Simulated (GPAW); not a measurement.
Runs of GPAW 26.7.0 on FePbO3. The structure is cubic, space group Pm-3m (No. 221). The conventional cell has a = 3.948 Å, b = 3.948 Å, c = 3.948 Å, α = 90.00°, β = 90.00°, γ = 90.00°. Around Pb (site symmetry m-3m) lie 12 O at 2.79 Å. Fe (site symmetry m-3m) has 6 O at 1.97 Å as nearest neighbours. O (site symmetry 4/mmm) has 2 Fe at 1.97 Å as nearest neighbours. Measurements of this composition are mostly on another form, of space group No. 63.

| cell | target pressure | gap on the mesh (eV) | pressure (GPa) | moment (μB) |
| --- | --- | --- | --- | --- |
| relaxed to 5 GPa | 5 GPa | none | 5.1 | 2.98 |
| relaxed to 30 GPa | 30 GPa | none | 30.0 | 2.49 |
| relaxed to 20 GPa | 20 GPa | none | 20.0 | (b) |
| relaxed | - | none | 0.0 | 3.06 |
| relaxed to 10 GPa | 10 GPa | none | 10.0 | (a) |
| relaxed to 2 GPa | 2 GPa | none | 2.0 | 3.04 |

Alike in all rows: task relaxation of cell and atoms; level PBEsol; potentials or basis PAW data sets generated in the run's folder for this functional, pw; spin collinear, ferromagnetic start; k mesh 5 × 5 × 5; cutoff (eV) 800; smearing fermi-dirac 0.05 eV.

Problem. Estimate the missing entries.

Solution. (a) 2.91; (b) 2.72.

Caveats: each step starts from the last one's moments, so a moment once lost doesn't come back; the real-space grid changes only in steps as the cell moves; a cell with one magnetic atom can't hold antiferromagnetic order, which such compounds often take; semilocal functionals often make such compounds metallic where correlation or magnetic order opens a gap, which also shifts bond lengths.

A k mesh can miss the band edges, and the runs leave out spin-orbit coupling on Pb.

A gap of «none» marks a metal or a gap under the smearing width.

Timing: 6 timed runs behind this (PBEsol cell relaxation; inputs of 5 atoms) needed 3.5 to 5.1 min of wall time each (median 4.1 min), on one thread of Arm Neoverse V1. The hosts were shared with other jobs.
